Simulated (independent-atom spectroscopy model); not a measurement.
**AgSbO₃: X-ray fluorescence**

Material: AgSbO₃, density 6.787 g/cm³ (from a DFT-relaxed cell). Calculated with the Sherman equation for a thick sample under monochromatic light: primary fluorescence only, ideal detector. Only a fixed set of main lines is modelled (Kα, Kβ; from Sc Lℓ, Lη, Lα, Lβ1-4,6,15, Lγ1-3; from Gd Mα and Mβ, which are rough), and Siegbahn partners within 80 eV are merged at their weighted mean. Lines under 1 keV or 0.3 % are left out.

Conditions: 17.479 keV photons, incidence 45°, take-off 45° from the surface.

```
energy (keV)  assignment  relative intensity  depth (μm)
       2.634       Ag Lℓ                 2.4         1.4
       2.806       Ag Lη                0.84         1.6
       2.984    Ag Lα1,2                85.7         1.9
       3.151      Ag Lβ1                37.6         2.1
       3.188       Sb Lℓ                 6.3         2.2
       3.223    Ag Lβ3,4                21.4         2.3
       3.256      Ag Lβ6                0.75         2.3
       3.348   Ag Lβ2,15                10.3         2.5
       3.437       Sb Lη                 1.6         1.4
       3.520      Ag Lγ1                 2.5         1.5
       3.604    Sb Lα1,2               100.0         1.3
       3.747    Ag Lγ2,3                 2.4         1.4
       3.844      Sb Lβ1                55.1         1.4
       3.915    Sb Lβ3,4                41.7         1.4
       3.980      Sb Lβ6                0.89         1.5
       4.101   Sb Lβ2,15                15.6         1.6
       4.349      Sb Lγ1                 6.7         1.3
       4.600    Sb Lγ2,3                 7.6         1.3
```

The depth is the 1/e sampling depth of each line in this geometry.

Question: How do the shares of the listed intensity compare with the atomic fractions?

Answer: Sb: 59.0 % of the intensity, 20.0 % of the atoms; Ag: 41.0 % of the intensity, 20.0 % of the atoms. Excitation, fluorescence yield and absorption in the matrix differ from line to line. No peak is listed for O (not excited, outside the range or under the cut).
